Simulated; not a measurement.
Runs of the program on ZrSnTe. The structure is tetragonal, space group P4/nmm (No. 129). The conventional cell has a = 4.097 Å, b = 4.097 Å, c = 8.786 Å, α = 90.00°, β = 90.00°, γ = 90.00°. Around Te (site symmetry 4mm) lie 5 Zr at 3.07 to 3.13 Å. Around Sn (site symmetry -4m2) lie 4 Sn at 2.90 Å and 4 Zr at 3.09 Å. Zr (site symmetry 4mm) is surrounded by 5 Te at 3.07 to 3.13 Å and 4 Sn at 3.09 Å. The cell comes from a database or a generator and needn't be the stable form of this composition.

```tsv
task	level	spin	U	cell	hubbard projectors	double counting	points for each segment of the path	gap on the mesh (eV)	pressure (GPa)	relaxed volume (Å³/atom)	largest force (eV/Å)
relaxation of cell and atoms	LDA+U	off	Zr d U = 2 eV	relaxed	ortho-atomic (the default)	fll (the default)	-	none	0.0	23.45	-
relaxation of cell and atoms	LDA+U	off	Zr d U = 3 eV	relaxed	ortho-atomic (the default)	fll (the default)	-	-	0.0	(b)	-
band structure	PBE	SOC, no magnetisation	-	as given	-	-	14	none	0.4	-	0.09
relaxation of cell and atoms	LDA	off	-	relaxed	-	-	-	none	0.0	(a)	-
band structure	PBE	off	-	as given	-	-	14	none	0.4	-	0.11
```

Alike in all rows: potentials or basis built-in PAW; k mesh 5 × 5 × 3; cutoff (eV) 420; smearing fermi-dirac 0.05 eV.

Task: Fill in the values left out.

Result: (a) 23.11; (b) 23.66.

Caveats: the plane-wave basis is chosen anew once the cell has moved, so the energies of steps on either side of that aren't comparable (some runs); the PAW data sets come from PBE, with cores solved anew for the run's functional, which leaves a small shift of forces and pressure (some runs); the U is typed as a test and isn't derived for this compound (some runs); U without spin polarisation on a metal has little footing (some runs); spin-orbit coupling is left out, which moves the levels of the heavy elements (some runs).

A k mesh can miss the band edges, and rows without SOC leave out spin-orbit coupling on Sn, Te, Zr.

A gap of «none» marks a metal or a gap under the smearing width.

Wall-clock times with 6 atoms in the input: LDA cell relaxation, 27 s; PBE band structure, 33 s; LDA+U cell relaxation (2 runs), 34 to 38 s each; PBE band structure with spin-orbit coupling, 4.7 min. They ran on 2 threads of Arm Neoverse V1. Launch command: `dft run input.yaml --threads 2 --pin off --max-ram 5632MiB --backend cpu --events-out ev --progress --plain --runs-dir out`. This isn't a like-for-like benchmark. The hosts were shared, and the program was a development build.
